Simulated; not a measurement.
A (100) slab of BaTiO₃ (P4mm (No. 99)), 6 planes, outer planes BaO (top) and TiO2 (bottom), with 15 atoms (Ba3Ti3O9) in a surface cell of A = 15.994 Å², as cut from the bulk:

```
CELL_PARAMETERS angstrom
3.95574 0.00000 0.00000
0.00000 4.04332 0.00000
0.00000 0.00000 24.88935
ATOMIC_POSITIONS crystal
Ti 0.50000 0.52006 0.30133
O 0.50000 0.97524 0.30133
O 0.00000 0.48590 0.30133
Ba 0.00000 0.00490 0.38080
O 0.50000 0.48590 0.38080
Ti 0.50000 0.52006 0.46027
O 0.50000 0.97524 0.46027
O 0.00000 0.48590 0.46027
Ba 0.00000 0.00490 0.53973
O 0.50000 0.48590 0.53973
Ti 0.50000 0.52006 0.61920
O 0.50000 0.97524 0.61920
O 0.00000 0.48590 0.61920
Ba 0.00000 0.00490 0.69867
O 0.50000 0.48590 0.69867
```

The calculation used DFT PBEsol, scalar-relativistic, plane waves, PAW. Cutoff 420 eV; k points 7×7×1 on the computed 15-atom cell (Γ-centred); Gaussian smearing, width 0.05 eV; no spin polarisation. The cell repeats along c with a dipole correction in the vacuum.

Against the same 15 atoms in the bulk, the slab as cut lies 2.419 eV higher and the relaxed slab 2.113 eV higher.

Q: Work out the surface energy before and after relaxation.

A: The slab has two faces, so γ = (E_slab − N·E_bulk)/(2A), the mean of both. As cut: 2.419/(2 × 15.994) = 0.0756 eV/Å², and 1 eV/Å² = 16.02 J/m², so γ = 1.21 J/m². Relaxed: 2.113/(2 × 15.994) = 0.0661 eV/Å² = 1.06 J/m². Relaxation recovers 13 % of the cost of cutting.

Q: What is the ideal work of this cut, per area?

A: Griffith's ideal work is 2γ: 2.42 J/m² if the new faces stay rigid, 2.12 J/m² if they relax. One thickness was run, 6 planes, so γ can still shift with it.

Most of the cost of this cut lies in the broken bonds, and relaxation recovers only 13 % of it. Each surface cell loses a Ti–O link along the normal, which leaves Ti at the TiO2 face without an apical oxygen, and Ba at the BaO face also loses oxygen neighbours. The modest recovery fits a surface that need not rearrange its charge: BaO and TiO2 planes are both formally neutral, and the ferroelectric displacement of Ti against O lies in the plane, so the polarisation puts no bound charge on the faces. The energy gained probably comes mainly from rumpling of the outer planes and stronger bonding to the layer beneath, as is usual for perovskite surfaces.

Because the two faces are the complementary halves of one cleavage, their sum is the right quantity for the ideal work, but it doesn't tell which termination is favoured. The values also don't carry over to a cut across the polar axis, where bound charge and its screening would enter the energy.

Wall-clock times, where recorded: PBEsol single point (2 runs, 5 to 15 atoms), 35 to 43 s each on 1 to 2 threads; PBEsol cell relaxation (5 atoms), 2.7 min on one thread; PBEsol relaxation (15 atoms), 7.6 min on 2 threads. They ran on Arm Neoverse V1 or Intel Xeon Platinum 8488C (Sapphire Rapids). Launch command of the longest: `dft run input.yaml --threads 2 --pin off --max-ram 5120MiB --backend cpu --events-out ev --progress --plain --runs-dir out`. This isn't a like-for-like benchmark. The hosts were shared, and the program was a development build.
